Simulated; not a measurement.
InAgO2 (started from an entry of an open crystallographic database), relaxed with r2SCAN. Space group R-3m (No. 166), trigonal; a = 3.284 Å, c = 18.951 Å in the conventional setting, 14.75 Å³ an atom. In is surrounded by 6 O at 2.18 Å; Ag is surrounded by 2 O at 2.08 Å; O is surrounded by 1 Ag at 2.08 Å and 3 In at 2.18 Å.

The axes x, y and z are those of this cell:
```
In Ag O
1.0
     1.64213    0.94808    6.31694
    -1.64213    0.94808    6.31694
     0.00000   -1.89617    6.31694
In Ag O
1 1 2
Direct
  0.50000 0.50000 0.50000
  0.00000 0.00000 0.00000
  0.10997 0.10997 0.10997
  0.89003 0.89003 0.89003
```

Unstrained: PBE gives an indirect gap of 0.335 eV, from k = (0.564, 0, 0.436) to Γ; the least direct gap is 1.059 eV at Γ. The r2SCAN gap is indirect, 0.726 eV (k = (0, 0.432, -0.432) to Γ), below the direct gap of 1.505 eV at Γ. With HSE06 the valence top lies at k = (0, 0.432, -0.432) and the conduction bottom at Γ, 1.619 eV higher; the smallest vertical gap, at Γ, is 2.522 eV. Meshes: PBE 10×10×10, r2SCAN 10×10×10, HSE06 6×6×6. Strains are changes of length per length. After each strain the atoms were relaxed again with r2SCAN within the symmetry that the strain leaves, so tilts or polar shifts that break it weren't tested; points keep the names that they have in the unstrained zone. Spin-unpolarised throughout; all numbers are computed.

(1) Apply uniaxial +4.52 % along z, other directions held. How far does the gap move, against the unstrained cell?

(2) Estimate what epitaxial +2.54 % in the xy plane, free normal strain -1.36 % does to the gap.

Answers

(1) r2SCAN: the gap goes from 0.726 to 0.529 eV (-0.197 eV); the edges go from (0, 0.432, -0.432) → Γ to F → Γ. The r2SCAN energy rises by 27.8 meV an atom.

(2) r2SCAN: the gap goes from 0.726 to 0.687 eV (-0.039 eV); the edges go from (0, 0.432, -0.432) → Γ to (0, 0.391, -0.391) → Γ. HSE06: the gap goes from 1.619 to 1.570 eV (-0.049 eV); the edges go from (0, 0.432, -0.432) → Γ to (0, 0.391, -0.391) → Γ. The r2SCAN energy rises by 11.8 meV an atom.

No spin-orbit coupling is included; it can move band edges with weight on the heavy atoms by tenths of an eV.

Where an edge lies off the special points, it is a point of the mesh or the k point where a search put PBE's edge or least direct gap, reused for the other functionals, whose own edges may lie a little apart.

Coordinates of k points refer to the reciprocal vectors of the primitive cell of the runs.

Run times: 9 timed runs behind this (inputs of 4 atoms) needed 13 s to 12 min of wall time each (median 45 s), on 2 to 4 threads of Arm Neoverse N1 (where recorded). For example: r2SCAN single point (3 runs), 13 to 39 s each on 2 to 4 threads; PBE band structure, 20 s on 2 threads; PBE relaxation, 45 s on 2 threads; r2SCAN relaxation, 85 s on 2 threads; HSE06 single point (2 runs), 3.3 to 12 min each on 2 to 4 threads. Launch command of the longest: `dft run input.yaml --threads 2 --pin off --max-ram 2211MiB --backend cpu --events-out ev --progress --plain --runs-dir out`. Each time covers all that its run computed. Some hosts were shared with other jobs. The program was a development build.
